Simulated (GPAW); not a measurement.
# TiPd (Pm-3m) in GPAW: equation of state

How stiff is TiPd in PBEsol, and what volume does it want? The cell is scaled to several volumes.

Everything below comes from runs of GPAW 26.7.0. Logs are shortened: lines on timing, memory, paths and dates and some standing lists are left out, and cuts for length are marked. The log counts tension as positive stress, the text compression.

### Step 1. Starting point

It takes space group Pm-3m (No. 221, cubic). Conventional cell: a = 3.180 Å, b = 3.180 Å, c = 3.180 Å, α = 90.00°, β = 90.00°, γ = 90.00°. Around Pd (site symmetry m-3m) lie 8 Ti at 2.75 Å. Ti (site symmetry m-3m) is surrounded by 8 Pd at 2.75 Å.

### Step 2. Equation of state, PBEsol

Input file run.py:

```python
from ase import Atoms
from ase.eos import EquationOfState
from ase.io import Trajectory
from ase.units import GPa
from gpaw import GPAW, PW, setup_paths

setup_paths.insert(0, '.')

atoms = Atoms(['Pd', 'Ti'],
              cell=[[3.18, 0.0, 0.0],
                    [0.0, 3.18, 0.0],
                    [0.0, 0.0, 3.18]],
              scaled_positions=[[0.0, 0.0, 0.0],
                                [0.5, 0.5, 0.5]],
              pbc=True)

traj = Trajectory('eos.traj', 'w')
volumes, energies = [], []
for x in [0.94, 0.96, 0.98, 1.0, 1.02, 1.04, 1.06]:
    a = atoms.copy()
    a.set_cell(atoms.cell * x**(1 / 3), scale_atoms=True)
    calc = GPAW(mode=PW(600),
                xc='PBEsol',
                kpts={'size': (8, 8, 8), 'gamma': True},
                occupations={'name': 'fermi-dirac', 'width': 0.05},
                nbands=27,
                convergence={'density': 1e-05, 'energy': 1e-05},
                maxiter=150,
                txt=f'eos-{x:.2f}.txt')
    a.calc = calc
    energies.append(a.get_potential_energy(force_consistent=True))
    volumes.append(a.get_volume())
    p = -a.get_stress()[:3].mean() / GPa
    calc.write(f'eos-{x:.2f}.gpw')
    traj.write(a)
    print(f'{x:.2f} {volumes[-1]:10.4f} A^3 {energies[-1]:14.6f} eV {p:9.3f} GPa', flush=True)

v0, e0, B = EquationOfState(volumes, energies, eos='birchmurnaghan').fit()
print(f'V0 = {v0:.4f} A^3, E0 = {e0:.6f} eV, B0 = {B / GPa:.2f} GPa')
```

Potentials or basis: PAW data sets generated in the run's folder for this functional, pw.

The run is started by

```console
gpaw-setup -f PBEsol Pd Ti
OMP_NUM_THREADS=1 python run.py
```

Output:

```text
__  _  _
 | _ |_)|_||  |
 |__||  | ||/\| - 26.7.0

Input parameters:
  mode=PW(ecut=600.0),
  convergence={'density': 1e-05, 'energy': 1e-05},
  kpts=MonkhorstPack(size=(8, 8, 8), gamma=True),
  maxiter=150,
  nbands=27,
  occupations=Occupations(name='fermi-dirac', width=0.05),
  xc=XC(name='PBEsol')

Diagonalizing LCAO Hamiltonian
Converting LCAO to pw mode
   .-------.
  /|       |
 * |       |
 | |  Ti   |
 | .-------.
 |/       /
 Pd------*

Atoms  # Å, Bohr magnetons
|   | symbol |        x |        y |        z |    initial magnetic moments |
|---|--------|----------|----------|----------|-----------------------------|
| 0 |     Pd | 0.000000 | 0.000000 | 0.000000 | ( 0.0000,  0.0000,  0.0000) |
| 1 |     Ti | 1.557542 | 1.557542 | 1.557542 | ( 0.0000,  0.0000,  0.0000) |

Unit cell  # Å
| periodic |        x |        y |        z |  lengths |    angles |
|----------|----------|----------|----------|----------|-----------|
|      yes | 3.115084 | 0.000000 | 0.000000 | 3.115084 | 90.000000 |
|      yes | 0.000000 | 3.115084 | 0.000000 | 3.115084 | 90.000000 |
|      yes | 0.000000 | 0.000000 | 3.115084 | 3.115084 | 90.000000 |

Number of symmetries: 48
Symmetry operations  # r_c * U_cc + t_c -> r_c
|    | kind |            matrix            |
|----|------|------------------------------|
|  0 |  E   |  1, 0, 0,  0, 1, 0,  0, 0, 1 |
|  1 |  σ   |  1, 0, 0,  0, 1, 0,  0, 0,-1 |
|  2 |  σ   |  1, 0, 0,  0, 0, 1,  0, 1, 0 |
|  3 |  C4  |  1, 0, 0,  0, 0, 1,  0,-1, 0 |
|  4 |  C4  |  1, 0, 0,  0, 0,-1,  0, 1, 0 |
|  5 |  σ   |  1, 0, 0,  0, 0,-1,  0,-1, 0 |
|  6 |  σ   |  1, 0, 0,  0,-1, 0,  0, 0, 1 |
|  7 |  C2  |  1, 0, 0,  0,-1, 0,  0, 0,-1 |
|  8 |  σ   |  0, 1, 0,  1, 0, 0,  0, 0, 1 |
|  9 |  C2  |  0, 1, 0,  1, 0, 0,  0, 0,-1 |
| 10 |  C3  |  0, 1, 0,  0, 0, 1,  1, 0, 0 |
| 11 |  S6  |  0, 1, 0,  0, 0, 1, -1, 0, 0 |
| 12 |  S6  |  0, 1, 0,  0, 0,-1,  1, 0, 0 |
| 13 |  C3  |  0, 1, 0,  0, 0,-1, -1, 0, 0 |
| 14 |  C4  |  0, 1, 0, -1, 0, 0,  0, 0, 1 |
| 15 |  S4  |  0, 1, 0, -1, 0, 0,  0, 0,-1 |
| 16 |  C3  |  0, 0, 1,  1, 0, 0,  0, 1, 0 |
| 17 |  S6  |  0, 0, 1,  1, 0, 0,  0,-1, 0 |
| 18 |  σ   |  0, 0, 1,  0, 1, 0,  1, 0, 0 |
| 19 |  C4  |  0, 0, 1,  0, 1, 0, -1, 0, 0 |
| 20 |  C2  |  0, 0, 1,  0,-1, 0,  1, 0, 0 |
| 21 |  S4  |  0, 0, 1,  0,-1, 0, -1, 0, 0 |
| 22 |  S6  |  0, 0, 1, -1, 0, 0,  0, 1, 0 |
| 23 |  C3  |  0, 0, 1, -1, 0, 0,  0,-1, 0 |
| 24 |  S6  |  0, 0,-1,  1, 0, 0,  0, 1, 0 |
| 25 |  C3  |  0, 0,-1,  1, 0, 0,  0,-1, 0 |
| 26 |  C4  |  0, 0,-1,  0, 1, 0,  1, 0, 0 |
| 27 |  σ   |  0, 0,-1,  0, 1, 0, -1, 0, 0 |
| 28 |  S4  |  0, 0,-1,  0,-1, 0,  1, 0, 0 |
| 29 |  C2  |  0, 0,-1,  0,-1, 0, -1, 0, 0 |
| 30 |  C3  |  0, 0,-1, -1, 0, 0,  0, 1, 0 |
| 31 |  S6  |  0, 0,-1, -1, 0, 0,  0,-1, 0 |
| 32 |  C4  |  0,-1, 0,  1, 0, 0,  0, 0, 1 |
| 33 |  S4  |  0,-1, 0,  1, 0, 0,  0, 0,-1 |
| 34 |  S6  |  0,-1, 0,  0, 0, 1,  1, 0, 0 |
| 35 |  C3  |  0,-1, 0,  0, 0, 1, -1, 0, 0 |
| 36 |  C3  |  0,-1, 0,  0, 0,-1,  1, 0, 0 |
| 37 |  S6  |  0,-1, 0,  0, 0,-1, -1, 0, 0 |
| 38 |  σ   |  0,-1, 0, -1, 0, 0,  0, 0, 1 |
| 39 |  C2  |  0,-1, 0, -1, 0, 0,  0, 0,-1 |
| 40 |  σ   | -1, 0, 0,  0, 1, 0,  0, 0, 1 |
| 41 |  C2  | -1, 0, 0,  0, 1, 0,  0, 0,-1 |
| 42 |  C2  | -1, 0, 0,  0, 0, 1,  0, 1, 0 |
| 43 |  S4  | -1, 0, 0,  0, 0, 1,  0,-1, 0 |
| 44 |  S4  | -1, 0, 0,  0, 0,-1,  0, 1, 0 |
| 45 |  C2  | -1, 0, 0,  0, 0,-1,  0,-1, 0 |
| 46 |  C2  | -1, 0, 0,  0,-1, 0,  0, 0, 1 |
| 47 |  i   | -1, 0, 0,  0,-1, 0,  0, 0,-1 |

BZ-sampling:
  Number of BZ points: 512
  Number of IBZ points: 35

  Monkhorst-Pack size: [8, 8, 8]
  Monkhorst-Pack shift: [0.0625, 0.0625, 0.0625]

K-points  # in reciprocal-cell coordinates
|     |                                coordinates |     weight |
|-----|--------------------------------------------|------------|
|   0 | (  0.00000000,   0.00000000,   0.00000000) | 0.00195312 |
|   1 | (  0.12500000,   0.00000000,   0.00000000) | 0.01171875 |
|   2 | (  0.12500000,   0.12500000,   0.00000000) | 0.02343750 |
|   3 | (  0.12500000,   0.12500000,   0.12500000) | 0.01562500 |
|   4 | (  0.25000000,   0.00000000,   0.00000000) | 0.01171875 |
|   5 | (  0.25000000,   0.12500000,   0.00000000) | 0.04687500 |
|   6 | (  0.25000000,   0.12500000,   0.12500000) | 0.04687500 |
|   7 | (  0.25000000,   0.25000000,   0.00000000) | 0.02343750 |
|   8 | (  0.25000000,   0.25000000,   0.12500000) | 0.04687500 |
|   9 | (  0.25000000,   0.25000000,   0.25000000) | 0.01562500 |
| ... |                                            |            |
|  34 | (  0.50000000,   0.50000000,   0.50000000) | 0.00195312 |

Plane wave coefficients: 1024
Cutoff: 600.0 eV

Spin-components: 1 (collinear spins)
Bands:           27
Projectors:      12
Spin-degeneracy: 2
Datatype:        complex128

Parallelization:
  kpt:    1
  domain: 1
  band:   1

Density:
  Valence electrons: 28.0
  Components: 1
  Grid points: [18 18 18]
  Charge: 0.0  # |e|

Potential:
  Grid points: [18 18 18]

species:
  Pd:
    name:    Palladium
    Z:       46.0
    valence: 16
    core:    30
    charge:  0.0  # [|e|]
    compensation charges:
      type: gauss
      rc: 0.38  # [Å]
      lmax: 2
    cutoffs:
      filter: 2.38  # [Å]
      core: 2.28  # [Å]
    projectors
    | kind |    occ | energy [eV] | rcut [Å] |
    |------|--------|-------------|----------|
    |   5s |  0.000 |      -3.290 |    1.228 |
    |   4p |  6.000 |     -51.151 |    1.360 |
    |   5p |  0.000 |      -0.235 |    1.360 |
    |   4d | 10.000 |      -4.049 |    1.228 |
    |    s |        |      23.922 |    1.228 |
    |    d |        |      23.162 |    1.228 |

    Using partial waves for Pd as LCAO basis

  Ti:
    name:    Titanium
    Z:       22.0
    valence: 12
    core:    10
    charge:  0.0  # [|e|]
    compensation charges:
      type: gauss
      rc: 0.38  # [Å]
      lmax: 2
    cutoffs:
      filter: 2.23  # [Å]
      core: 1.02  # [Å]
    projectors
    | kind |    occ | energy [eV] | rcut [Å] |
    |------|--------|-------------|----------|
    |   3s |  2.000 |     -62.441 |    1.270 |
    |   4s |  2.000 |      -4.477 |    1.270 |
    |   3p |  6.000 |     -38.776 |    1.058 |
    |   4p |  0.000 |      -1.449 |    1.058 |
    |   3d |  2.000 |      -4.275 |    1.058 |
    |    d |        |      22.937 |    1.058 |

    Using partial waves for Ti as LCAO basis

Reference energy: -160358.347833  # eV

eigensolver:
  PPCG
  Converge bands: occupied
  niter=2

density mixing:
  MSR1-Mixer
  Pratt-step length: 0.05
  Maximum mixing coefficient: 0.75
  Old densities: 10
  SVD Regularization: 0.005
  Good broyden scale: 1.0
  Trust region scale: 1.0
  Backstep threshold: 4.0
  History deletion threshold: 6.0
  Fourier metric: weight=20.0, sigma=0.015

occupation numbers:
  Fermi-Dirac:
    width: 0.0500  # eV

poisson solver:
  ecut: 4800.0  # eV

xc functional:
  name: PBEsol with 2 nearest neighbor stencil

convergence criteria:
- Maximum integral of absolute [dens]ity change: 1e-05 electrons / valence electron
- Maximum [total energy] change in last 3 cyles: 1e-05 eV / valence electron
- Maximum integral of absolute [eigenst]ate change: 4e-08 eV^2 / valence electron
maximum number of iterations: 150

SCF iterations
|iter     | |      energy | eigst |  dens |
|---------|-|-------------|-------|-------|
|iter:   1| |  -18.424752 | +0.18 |       |
|iter:   2| |  -14.435909 | -1.51 | -0.65 |
|iter:   3| |  -13.438836 | -1.94 | -1.02 |
|iter:   4| |  -12.813713 | -1.60 | -1.19 |
|iter:   5| |  -12.745727 | -2.64 | -1.68 |
|iter:   6| |  -12.712526 | -3.39 | -1.90 |
|iter:   7| |  -12.709324 | -3.31 | -2.25 |
|iter:   8| |  -12.705753 | -4.17 | -2.35 |
|iter:   9| |  -12.705596 | -5.18 | -2.90 |
|iter:  10| |  -12.705612c| -6.19 | -3.64 |
|iter:  11| |  -12.705621c| -7.45c| -4.22 |
|iter:  12| |  -12.705621c| -7.72c| -5.14c|

Converged in 12 steps
Energy contributions relative to reference atoms: (reference = -160358.347833)

Energy contributions:
  Kinetic:           1.789926
  Coulomb:          -7.019222
  Zero:             -0.045037
  External:          0.000000
  Xc:               -7.417015
  Entropy:          -0.028546
  Spinorbit:         0.000000
  ----------------------------
  Free energy:     -12.719894
  Extrapolated:    -12.705621

dipole moment: (-9.376008, -9.376008, -9.376008)  # |e|*Ang

Fermi level: 10.311
Eigenvalues  # (at kpt = [0.000, 0.000, 0.000])
| band index |      eig [eV] | occ [0-2] |
|------------|---------------|-----------|
|          0 |       -46.853 |     2.000 |
|        ... |               |           |
|          5 |       -23.116 |     2.000 |
|          6 |       -23.116 |     2.000 |
|          7 |         2.701 |     2.000 |
|          8 |         4.809 |     2.000 |
|          9 |         4.809 |     2.000 |
|         10 |         7.139 |     2.000 |
|         11 |         7.139 |     2.000 |
|         12 |         7.139 |     2.000 |
|         13 |        10.818 |     0.000 |
|         14 |        10.818 |     0.000 |
|         15 |        12.656 |     0.000 |
|         16 |        12.656 |     0.000 |
|         17 |        12.656 |     0.000 |
|         18 |        18.664 |     0.000 |
|         19 |        18.664 |     0.000 |
|         20 |        18.664 |     0.000 |
|        ... |               |           |
|         26 |        28.398 |     0.000 |

No gap
No difference between direct/indirect transitions

Stress tensor  # eV/Ang^3
|         x |         y |         z |
|-----------|-----------|-----------|
| -0.020132 |  0.000000 |  0.000000 |
|  0.000000 | -0.020132 |  0.000000 |
|  0.000000 |  0.000000 | -0.020132 |

# Writing to eos-0.94.gpw (mode='')
```

Run time: 2.9 min. Hardware: 1 thread of Intel Xeon Platinum 8259CL at 2.50GHz (Skylake/Cascade Lake), shared host; peak memory 0.24 GiB.

What came out:

```
Equilibrium volume                      : 15.44 Å³/atom
Bulk modulus                            : 170 GPa
Pressure derivative of the bulk modulus : 4.7
```

Energy against volume, from the lowest point:
```
volume (Å³/atom)  energy (meV/atom)
          15.114               3.66
          15.436               0.00
          15.757               3.35
          16.079              13.11
          16.400              28.57
          16.722              48.91
          17.043              73.75
```
